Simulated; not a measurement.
## Solid Pd6Cl12: from lattice energy to sublimation

All numbers below come from DFT PBE+D3(BJ), scalar-relativistic, plane waves, PAW.

Settings: cutoff 420 eV, Γ-centred mesh 3×3×3 on the computed 18-atom cell, Gaussian smearing of 0.02 eV; no spin polarisation.

Relaxed primitive cell: a = 8.03 Å, b = 8.03 Å, c = 8.03 Å, α = 108.13°, β = 108.13°, γ = 108.13°.

The relaxed cell holds 1 Pd6Cl12 at 417.6 Å³ each. Per molecule the crystal lies 2.0002 eV below the molecule frozen in its crystal shape, and that shape lies 0.0148 eV above the relaxed free molecule.

Problem. Put the lattice energy together, estimate the enthalpy of sublimation and the cohesive energy density, and say what binds the crystal.

Solution. E_latt = −2.0002 + 0.0148 = -1.9854 eV = -191.6 kJ/mol: the molecule pays 0.7 % of its binding as strain. For rigid molecules with classical lattice modes the gas has 3 RT of translation and rotation plus RT of pV, the crystal 6 RT in its lattice modes, so ΔH_sub ≈ −E_latt − 2RT = 191.6 − 5.0 = 186.6 kJ/mol at 298 K (a solid that melts lower is measured colder, with a smaller RT term). The cohesive energy density is −E_latt per molar volume, 191.6 kJ/mol / 251.5 cm³/mol = 762 MPa, and its root, 28 MPa^½, is the solid's counterpart of a solubility parameter (the liquid's is smaller). The D3 term adds -2.268 eV between molecules, 113 % of the binding at this geometry: the functional alone binds little or not at all here. The share depends on the functional that the correction is paired with. The Kohn–Sham gap is 1.65 eV in the free molecule, 1.63 eV in the molecule frozen in its crystal shape and 1.25 eV on the crystal's mesh. From the frozen molecule to the crystal it shows a narrowing, by band width and the neighbours' field; the polarisation that lowers true ionisation gaps in solids isn't in these levels.

Quantum lattice modes, thermal expansion and changes of the internal vibrations are left out, each worth up to a few kJ/mol.

The gap is read on a mesh, which can miss the band edges, so it can be too wide.

Cost: 3 runs of about 11 core-minutes in all, on Intel Xeon Processor @ 2.50GHz (Skylake/Cascade Lake) (shared hosts).